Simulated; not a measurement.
Input for the program (plane-wave DFT, PAW):

```yaml
crystal:
  lattice:
    - [2.5285, -5.971, 0.0]
    - [2.5285, 5.971, 0.0]
    - [0.0, 0.0, 4.299]
  atoms:
    - { symbol: Ba, position: [0.86, 0.14, 0.75] }
    - { symbol: Ba, position: [0.14, 0.86, 0.25] }
    - { symbol: Ge, position: [0.564, 0.436, 0.75] }
    - { symbol: Ge, position: [0.436, 0.564, 0.25] }
basis:
  ecutwfc: 420
kpoints:
  mp_grid: { grid: [4, 4, 4] }
hamiltonian:
  xc: pbesol
scf:
  occupations: { method: gaussian, width: 0.1 }
output:
  forces: true
  stress: true
  eigenvalues: true
```

Command:
```bash
dft run input.yaml --threads 1 --pin off --max-ram 2560MiB --backend cpu --events-out ev --progress --plain --runs-dir out
```

These are results of DFT PBEsol, scalar-relativistic, plane waves, PAW, not measurements.

From the run's log, abridged (final results; tables in files aren't shown):

```
SCF 1 converged in 8 iterations: F = -20234.792638 eV  dr2 = 1.41e-8
SCF converged after 8 iterations
Free energy (F): -20234.792638 eV
Harris-Foulkes:  -20234.792638 eV  (|F-HF|=1.91e-9)
Internal energy: -20234.785178 eV  (E = F + TS)
E sigma→0 (E₀):  -20234.788908 eV
Entropy (-TS):   -0.007459 eV (-1.865 meV/atom)
Fermi energy:    8.795562 eV
--- Per-component energies (eV) ---
  E_band       = -366.817968
  E_kinetic    = 560.821979
  E_local      = -6134.836087  (includes V_loc(G=0)·N_el)
  E_nonlocal   = 954.705367
  E_hartree    = 2675.609709
  E_xc         = -484.193142
  E_vxc        = -401.411965  (∫ρ·V_xc dr)
  E_paw        = -14237.395123  (= ΣΔE_a)
  E_vpaw       = -697.312057  (= ΣTr[D̂ρ^β])
  E_aug_tail   = 0.000587  (compensation charges beyond the density's cutoff)
  E_ewald      = -3571.637207
  E_core_change = 2.138739  (= ΣΔE_core)
  E_smearing   = -0.007459  (= −TS)
--- Forces (eV/Å), atoms counted from 1 ---
  atom   1  Ba     0.00000000    -0.22467827     0.00000000
  atom   2  Ba     0.00000000     0.22467827     0.00000000
  atom   3  Ge     0.00000000     0.02164720     0.00000000
  atom   4  Ge     0.00000000    -0.02164720     0.00000000
--- Stress (GPa, compression-positive) ---
       -1.319159       0.000000       0.000000
        0.000000      -1.022895       0.000000
        0.000000       0.000000      -0.440337
  P = ⅓ Tr σ = -0.9275 GPa (-9.275 kbar)
--- Band table (eV; the first three rows and the last of 21) ---
  k-point 0: bands = ["-19.2156", "-19.0990", "-15.1535", "-15.0958", "-15.0621", "-15.0489", "-15.0056", "-14.9944", "-14.9863", "-14.9849", "-14.9804", "-14.9506", "-4.8758", "-4.4833", "-4.3715", "-4.3621", "-4.1107", "-4.0614", "-0.8325", "3.0046", "7.2281", "7.3952", "7.4806", "8.3177", "9.9922", "10.3073", "10.4149", "11.1276", "11.9563"]
  k-point 1: bands = ["-19.1867", "-19.1039", "-15.1523", "-15.0875", "-15.0697", "-15.0463", "-15.0183", "-15.0011", "-14.9797", "-14.9781", "-14.9750", "-14.9537", "-4.7506", "-4.5513", "-4.4335", "-4.3496", "-4.3460", "-4.2012", "-0.2897", "2.6137", "6.0598", "7.1502", "7.8533", "8.5762", "9.1323", "9.6518", "10.7032", "10.9299", "12.2109"]
  k-point 2: bands = ["-19.1332", "-19.1332", "-15.1291", "-15.1291", "-15.0359", "-15.0359", "-15.0273", "-15.0273", "-14.9759", "-14.9759", "-14.9622", "-14.9622", "-4.6723", "-4.6723", "-4.4488", "-4.4488", "-4.3563", "-4.3563", "1.0804", "1.0804", "6.6805", "6.6805", "7.3921", "7.3921", "9.1426", "9.1426", "11.6868", "11.6868", "13.1068"]
  k-point 20: bands = ["-19.1328", "-19.1328", "-15.1293", "-15.1293", "-15.0358", "-15.0358", "-15.0274", "-15.0274", "-14.9759", "-14.9759", "-14.9622", "-14.9622", "-4.9440", "-4.9440", "-4.3602", "-4.3602", "-4.1660", "-4.1660", "1.2142", "1.2142", "6.2877", "6.2877", "7.8049", "7.8049", "9.8069", "9.8069", "10.5970", "10.5970", "10.8325"]
```

The run converged.

Time: 3.8 s on 1 thread of Intel(R) Xeon(R) 6975P-C (Granite Rapids), on a shared host, peak memory 0.47 GiB.

The k mesh is coarse.